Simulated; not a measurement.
# Cu4SnP10: ⁶³Cu nuclear quadrupole resonance

Cell: a computed structure from the Materials Project (it need not be an observed phase), atoms as given.

```cif
data_Cu4SnP10
_symmetry_space_group_name_H-M 'R3m:H'
_symmetry_Int_Tables_number 160
_cell_length_a 7.2565
_cell_length_b 7.2565
_cell_length_c 17.7296
_cell_angle_alpha 90.000
_cell_angle_beta 90.000
_cell_angle_gamma 120.000
loop_
_atom_site_label
_atom_site_type_symbol
_atom_site_symmetry_multiplicity
_atom_site_Wyckoff_symbol
_atom_site_fract_x
_atom_site_fract_y
_atom_site_fract_z
Cu1 Cu 3 a 0.0000 0.0000 0.0007
Cu2 Cu 9 b 0.3351 0.1676 0.5397
Sn Sn 3 a 0.0000 0.0000 0.4274
P6 P 9 b 0.1630 0.3261 0.8323
P8 P 3 a 0.0000 0.0000 0.8734
P9 P 9 b 0.1643 0.3287 0.7097
P10 P 9 b 0.3229 0.1614 0.6660
```

One atom of each set is listed; the run and its k-mesh use a cell of 15 atoms with edges of 7.24, 7.24, 7.24 Å.

Level of theory: DFT, r2SCAN, plane waves and PAW, scalar-relativistic, 500 eV cutoff, Γ-centred 6×6×6 k-points, Fermi–Dirac smearing 0.05 eV.

⁶³Cu: I = 3/2, Q = -220.0 mb (year-2017 value). Static lattice, zero field.

(1) At which frequencies do the ⁶³Cu NQR lines lie?

(2) And for ⁶⁵Cu (I = 3/2, Q = -204.0 mb) on Cu2?

Answers

(1) For I = 3/2 there is one line, ν = (|C_Q|/2)(1 + η²/3)^½.

```tsv
site	atoms	V_zz (10²¹ V/m²)	C_Q (MHz)	η	line frequencies (MHz)
Cu1	1	-0.71	3.80	0.00	1.90
Cu2	3	7.33	-39.0	0.25	19.7
```

(2) C_Q scales with Q to -36.2 MHz, with lines at 18.3 MHz.

An axis of threefold or higher order runs through Cu1, so V_zz lies along it and η is zero. At Cu2 V_zz stands upright on the plane through its three neighbours (within 2°).

Semilocal functionals underestimate gradients at Cu(I) with two or three neighbours, in Cu₂O by a fifth to nearly a half. With a gap of 0.6 eV on this mesh, small gradients can still move by 0.1 × 10²¹ V/m² or more as the k-mesh gets denser.

Run time: the run behind this (15 atoms in its input) took 5 min (wall time) on one thread of Arm Neoverse V1. Launch command: `dft run input.yaml --threads 1 --pin off --max-ram 2560MiB --backend cpu --events-out ev --progress --plain --runs-dir out`. The host was shared, so the time is rough. The program was a development build.
